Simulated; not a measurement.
Clean, relaxed (010) surface of MoP2, space group Cmc2_1 (No. 36) (top face towards +c; atoms held fixed, by place in the list: 1, 2, 3, 4, 5, 6):

```xyz
12
Lattice="3.1615 0.0000 0.0000 0.0000 5.0074 0.0000 0.0000 0.0000 27.1441" Properties=species:S:1:pos:R:3 pbc="T T T"
P     0.0000    3.4882    8.5000
Mo    1.5807    4.9993    9.7182
P     0.0000    1.9029    9.9868
P     0.0000    4.4066   11.5449
Mo    1.5807    2.4956   11.8135
P     0.0000    0.9845   13.0317
P     1.5807    3.5080   14.0951
Mo    0.0000    5.0015   15.3419
P     1.5807    1.9169   15.5561
P     1.5807    4.4112   17.1894
Mo    0.0000    2.4692   17.3454
P     1.5807    1.0773   18.6298
```

Computed with DFT PBE, scalar-relativistic, plane waves, PAW. Settings: cutoff 420 eV, Γ-centred mesh 9×6×1 on the computed 12-atom cell, Gaussian smearing of 0.10 eV; no spin polarisation. The cell repeats along c with a dipole correction in the vacuum.

The adsorption energy is E(slab + adsorbate) − E(slab) − E(free adsorbate, spin-polarised where open-shell). With the adsorbate the cell is lengthened along c to keep the vacuum.

Question: N (atom) is put at the hollow (P-P) at (0.00, 0.72) site, one adsorbate per 15.8 Å². What structure does it relax to?

Answer: E_ads = -3.30 eV. Contacts: N–Mo 1.71 Å.

```
CELL_PARAMETERS angstrom
3.16149 0.00000 0.00000
0.00000 5.00745 0.00000
0.00000 0.00000 29.14413
ATOMIC_POSITIONS crystal
P 0.00000 0.69661 0.29165
Mo 0.50000 0.99838 0.33345
P 0.00000 0.38001 0.34267
P 0.00000 0.88001 0.39613
Mo 0.50000 0.49838 0.40535
P 0.00000 0.19661 0.44715
P 0.50000 0.69498 0.48452
Mo 0.00000 0.00428 0.52580
P 0.50000 0.37776 0.53570
P 0.50000 0.93005 0.58969
Mo 0.00000 0.55146 0.60978
P 0.50000 0.21523 0.64602
N 0.00000 0.74365 0.65830
```

Each end is the local minimum or symmetric point that its start leads to.

Spin polarisation was left out, and a magnetic state may lie lower.

Wall-clock times, where recorded: PBE single point, 44 s on one thread; PBE cell relaxation (6 atoms), 2.6 min on 2 threads; PBE relaxation (3 runs, 12 to 13 atoms), 2.8 to 8.7 min each on 2 threads. They ran on various Arm Neoverse and Intel Xeon processors (where recorded). Launch command of the longest: `dft run input.yaml --threads 2 --pin off --max-ram 5120MiB --backend cpu --events-out ev --progress --plain --runs-dir out`. Each time covers all that its run computed. Some hosts were shared, and the program was a development build.
